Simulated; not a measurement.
# SbRh$_{3}$: distorted cells

All numbers below come from DFT PBEsol, scalar-relativistic, plane waves, PAW.

Cutoff 420 eV; k points 10×10×10 on the computed 4-atom cell (Γ-centred); Gaussian smearing, width 0.10 eV; no spin polarisation.

Reference cell:

```yaml
crystal:
  lattice:
    - [3.92885, 0.00000, 0.00000]
    - [0.00000, 3.92885, 0.00000]
    - [0.00000, 0.00000, 3.92885]
  atoms:
    - { symbol: Sb, position: [0.00000, 0.00000, 0.00000] }
    - { symbol: Rh, position: [0.50000, 0.50000, 0.00000] }
    - { symbol: Rh, position: [0.50000, 0.00000, 0.50000] }
    - { symbol: Rh, position: [0.00000, 0.50000, 0.50000] }
```

Each variant moves atoms of this cell by the vectors given, if any (Å), and then applies a symmetric strain (tensor components, Cartesian axes). The reference cell isn't relaxed at this level. Energies are per atom at zero smearing, counted from the lowest variant. Pressure is positive in compression.

1. strain (xx yy zz yz xz xy, %) -0.40 -0.40 -0.40 0.00 0.00 0.00
2. strain (xx yy zz yz xz xy, %) -0.97 -0.80 -1.63 0.27 0.41 0.41; moves: Sb1 (-0.013, 0.000, -0.021); Rh2 (0.026, 0.030, 0.023); Rh3 (-0.001, -0.010, 0.011); Rh4 (-0.012, -0.020, -0.013)
3. strain (xx yy zz yz xz xy, %) -3.46 -3.46 -0.46 -0.32 -0.32 0.48; moves: Sb1 (-0.023, 0.023, 0.000); Rh2 (0.011, -0.011, 0.000); Rh3 (-0.017, -0.029, 0.003); Rh4 (0.029, 0.017, -0.003)
4. strain (xx yy zz yz xz xy, %) -3.04 -3.04 -3.04 0.00 0.00 0.00
5. strain (xx yy zz yz xz xy, %) 1.84 6.66 6.02 -0.69 -0.76 0.38; moves: Sb1 (-0.058, 0.080, -0.110); Rh2 (0.069, -0.073, -0.004); Rh3 (0.016, 0.009, 0.067); Rh4 (-0.026, -0.015, 0.047)
6. strain (xx yy zz yz xz xy, %) 1.94 -4.06 1.94 0.00 0.00 0.00; moves: Rh2 (0.000, -0.354, 0.000); Rh4 (0.000, 0.354, 0.000)

```json
{"result": "A", "ΔE (meV/atom)": "50.1", "P (GPa)": "16.13", "largest force (eV/Å)": "0.47"}
{"result": "B", "ΔE (meV/atom)": "8.6", "P (GPa)": "4.35", "largest force (eV/Å)": "0.51"}
{"result": "C", "ΔE (meV/atom)": "65.9", "P (GPa)": "21.37", "largest force (eV/Å)": "0.00"}
{"result": "D", "ΔE (meV/atom)": "267.8", "P (GPa)": "-22.01", "largest force (eV/Å)": "0.76"}
{"result": "E", "ΔE (meV/atom)": "0.0", "P (GPa)": "-1.32", "largest force (eV/Å)": "0.00"}
{"result": "F", "ΔE (meV/atom)": "219.8", "P (GPa)": "8.72", "largest force (eV/Å)": "2.52"}
```

Which variant gave which result?

A is 3, B is 2, C is 4, D is 5, E is 1, F is 6.

Timing: 6 timed runs behind this (PBEsol single point; inputs of 4 atoms) took 3.7 to 60 s of wall time each (median 22 s), on one thread (processor not recorded). The program was a development build.
